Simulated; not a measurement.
**Calculated electric field gradients for Ta₂Be₁₇**

The cell is a computed structure from the Materials Project (it need not be an observed phase).

```cif
data_Ta2Be17
_symmetry_space_group_name_H-M 'R-3m:H'
_symmetry_Int_Tables_number 166
_cell_length_a 7.3549
_cell_length_b 7.3549
_cell_length_c 10.7015
_cell_angle_alpha 90.000
_cell_angle_beta 90.000
_cell_angle_gamma 120.000
loop_
_atom_site_label
_atom_site_type_symbol
_atom_site_symmetry_multiplicity
_atom_site_Wyckoff_symbol
_atom_site_fract_x
_atom_site_fract_y
_atom_site_fract_z
Ta Ta 6 c 0.0000 0.0000 0.8404
Be3 Be 6 c 0.0000 0.0000 0.5991
Be5 Be 9 e 0.1667 0.3333 0.3333
Be8 Be 18 g 0.0000 0.7043 0.5000
Be14 Be 18 h 0.6610 0.8305 0.6779
```

One atom of each set is listed; the run and its k-mesh use a cell of 19 atoms with edges of 5.55, 5.55, 5.55 Å.

The numbers come from a DFT calculation (r2SCAN, plane waves and PAW, scalar-relativistic, 500 eV cutoff, Γ-centred 6×6×6 k-points, Fermi–Dirac smearing 0.05 eV).

C_Q = eQV_zz/h, which is 24.18 MHz for Q = 1 b and V_zz = 10²¹ V/m²; η = (V_xx − V_yy)/V_zz.

¹⁸¹Ta: I = 7/2, Q = 3170 mb; ⁹Be: I = 3/2, Q = 52.88 mb. Q values from Pyykkö, Mol. Phys. 116, 1328 (2018).

```json
{"site": "Ta", "atoms": "2", "first shell": "19 Be at 2.58–2.82 Å", "V_xx, V_yy, V_zz (10²¹ V/m²)": "-1.19, -1.19, 2.38", "η": "0.00", "C_Q (MHz)": "183"}
{"site": "Be3", "atoms": "2", "first shell": "13 Be at 2.12–2.42 Å, 1 Ta at 2.58 Å", "V_xx, V_yy, V_zz (10²¹ V/m²)": "0.10, 0.10, -0.21", "η": "0.00", "C_Q (MHz)": "-0.267"}
{"site": "Be5", "atoms": "3", "first shell": "10 Be at 2.10–2.24 Å", "V_xx, V_yy, V_zz (10²¹ V/m²)": "-0.053, -0.083, 0.14", "η": "0.22", "C_Q (MHz)": "0.175"}
{"site": "Be8", "atoms": "6", "first shell": "10 Be at 2.10–2.42 Å, 2 Ta at 2.60 Å", "V_xx, V_yy, V_zz (10²¹ V/m²)": "-0.008, -0.24, 0.25", "η": "0.93", "C_Q (MHz)": "0.319"}
{"site": "Be14", "atoms": "6", "first shell": "9 Be at 2.10–2.32 Å", "V_xx, V_yy, V_zz (10²¹ V/m²)": "-0.013, -0.078, 0.091", "η": "0.72", "C_Q (MHz)": "0.117"}
```

An axis of threefold or higher order runs through Ta and Be3, so V_zz lies along it and η is zero.

With no gap above 0.1 eV, as in a metal, the gradients converge slowly in k; expect changes of a tenth or more on a denser mesh. Without spin–orbit coupling the gradients at and beside Ta can be off by some per cent, at some sites by more. With these PAW files V_zz is typically within 2 to 3 % of all-electron values, but misses above 10 % occur on Ta. Where η is near 1 the sign of V_zz means little.

A run of the calculation behind this (19 atoms in its input) took 37 s of wall time on one thread of Arm Neoverse V2. Command: `dft run input.yaml --threads 1 --pin off --max-ram 2560MiB --backend cpu --events-out ev --progress --plain --runs-dir out`. The host was shared with other jobs. The program was a development build.
